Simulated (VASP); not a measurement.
PdPt:

```
Pt Pd
1.0
     1.38340    0.79871    4.56037
    -1.38340    0.79871    4.56037
     0.00000   -1.59741    4.56037
Pt Pd
1 1
Direct
  0.50000 0.50000 0.50000
  0.00000 0.00000 0.00000
```

The cell comes from a database or a generator and needn't be the stable form of this composition.

* Program: VASP 6.6.1
* Task: relaxation of cell and atoms
* Functional: PBE
* Potentials or basis: VASP PAW PBE potentials, release 64 (Pt, Pd)
* Cutoff: 600 eV
* k mesh: 11 × 11 × 11
* Occupations: fermi-dirac, width 0.05 eV
* Spin: no spin polarisation

At the start: pressure 4.0 GPa; volume 15.12 Å³/atom.

Where does the relaxation end?

Over 9 steps the energy falls by 3.6 meV/atom and the volume is 15.39 Å³/atom (+1.8 %); space group R-3m (No. 166, to 0.05 Å).

Step by step:
```tsv
step	energy change (eV)	largest force (eV/Å)	pressure (GPa)	volume (Å³)
1	0.0000	0.0000	3.95	30.23
2	0.0173	0.0000	-6.76	31.89
3	-0.0069	0.0000	-0.11	30.80
4	-0.0069	0.0000	-0.04	30.79
5	-0.0072	0.0000	0.02	30.77
6	-0.0073	0.0000	0.06	30.77
7	-0.0073	0.0000	0.06	30.77
8	-0.0073	0.0000	-0.09	30.79
9	-0.0073	0.0000	0.01	30.77
```

Final structure:
```xyz
2
Lattice="1.3953 0.8056 4.5629 -1.3953 0.8056 4.5629 0.0000 -1.6112 4.5629" Properties=species:S:1:pos:R:3 pbc="T T T"
Pt    0.0000    0.0000    6.8444
Pd    0.0000    0.0000    0.0000
```

Cost: the PBE cell relaxation behind this (2 atoms in its input) took 14 min of wall time on one MPI rank of Intel Xeon Platinum 8488C (Sapphire Rapids). Launch command: `mpirun -np 1 vasp_std > vasp.out`. The host was shared, so the time is rough.
